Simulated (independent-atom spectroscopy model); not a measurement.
## X-ray fluorescence of Cs₂SnH₆O₁₂

Material: Cs₂SnH₆O₁₂, density 3.543 g/cm³ (from a DFT-relaxed cell). Calculated with the Sherman equation for a thick sample under monochromatic light: primary fluorescence only, ideal detector. Only a fixed set of main lines is modelled (Kα, Kβ; from Sc Lℓ, Lη, Lα, Lβ1-4,6,15, Lγ1-3; from Gd Mα and Mβ, which are rough), and Siegbahn partners within 80 eV are merged at their weighted mean. Lines under 1 keV or 0.3 % are left out.

Conditions: 17.479 keV photons, incidence 90°, take-off 30° from the surface.

```
energy (keV)  assignment  relative intensity  depth (μm)
       3.045       Sn Lℓ                0.73         2.5
       3.272       Sn Lη                0.32         3.0
       3.443    Sn Lα1,2                26.6         3.4
       3.663      Sn Lβ1                14.6         3.9
       3.734    Sn Lβ3,4                12.7         4.1
       3.795       Cs Lℓ                 4.8         4.3
       3.905   Sn Lβ2,15                 4.3         4.6
       4.132      Sn Lγ1                 1.6         3.7
       4.142       Cs Lη                 1.7         3.7
       4.285    Cs Lα1,2               100.0         3.4
       4.376    Sn Lγ2,3                 2.2         3.6
       4.620      Cs Lβ1                64.8         3.8
       4.690    Cs Lβ3,4                40.9         4.0
       4.781      Cs Lβ6                 1.0         4.1
       4.935   Cs Lβ2,15                19.8         4.5
       5.281      Cs Lγ1                 8.4         3.2
       5.549    Cs Lγ2,3                 6.8         3.0
```

The depth is the 1/e sampling depth of each line in this geometry.

Problem. How do the shares of the listed intensity compare with the atomic fractions?

Solution. Cs: 79.7 % of the intensity, 9.5 % of the atoms; Sn: 20.3 % of the intensity, 4.8 % of the atoms. Excitation, fluorescence yield and absorption in the matrix differ from line to line. No peak is listed for H, O (not excited, outside the range or under the cut).
